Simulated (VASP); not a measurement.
Crystal: TePd.

```
CELL_PARAMETERS angstrom
4.15210 0.00000 0.00000
-2.07605 3.59582 0.00000
0.00000 0.00000 5.67190
ATOMIC_POSITIONS crystal
Te 0.33333 0.66667 0.25000
Te 0.66667 0.33333 0.75000
Pd 0.00000 0.00000 0.00000
Pd 0.00000 0.00000 0.50000
```

- Program: VASP 6.6.1
- Task: relaxation of cell and atoms
- Functional: PBE
- Potentials or basis: VASP PAW PBE potentials, release 64 (Te, Pd)
- Cutoff: 600 eV
- k mesh: 6 × 6 × 4
- Occupations: fermi-dirac, width 0.02 eV
- Spin: no spin polarisation

At the start: pressure 4.2 GPa; volume 21.17 Å³/atom.

Where does the relaxation end?

Over 8 steps the energy falls by 10.7 meV/atom and the volume is 22.01 Å³/atom (+4.0 %); space group P6_3/mmc (No. 194, to 0.05 Å).

The path:
```csv
step,energy change (eV),largest force (eV/Å),pressure (GPa),volume (Å³)
1,0.0000,0.0000,4.23,84.68
2,-0.0006,0.0000,-3.53,91.71
3,-0.0427,0.0000,-0.03,88.08
4,-0.0427,0.0000,0.06,88.01
5,-0.0427,0.0000,0.06,88.01
6,-0.0427,0.0000,0.05,88.01
7,-0.0427,0.0000,-0.05,88.11
8,-0.0427,0.0000,0.02,88.04
```

Final structure:
```yaml
crystal:
  lattice:
    - [4.21115, 0.00000, 0.00000]
    - [-2.10558, 3.64697, 0.00000]
    - [0.00000, 0.00000, 5.73272]
  atoms:
    - { symbol: Te, position: [0.33333, 0.66667, 0.25000] }
    - { symbol: Te, position: [0.66667, 0.33333, 0.75000] }
    - { symbol: Pd, position: [0.00000, 0.00000, 0.00000] }
    - { symbol: Pd, position: [0.00000, 0.00000, 0.50000] }
```

Time and hardware: the PBE cell relaxation behind this (4 atoms in its input) needed 93 s on one MPI rank of Intel Xeon 6975P-C (Granite Rapids). Launch command: `mpirun -np 1 vasp_std > vasp.out`. The host was shared with other jobs.
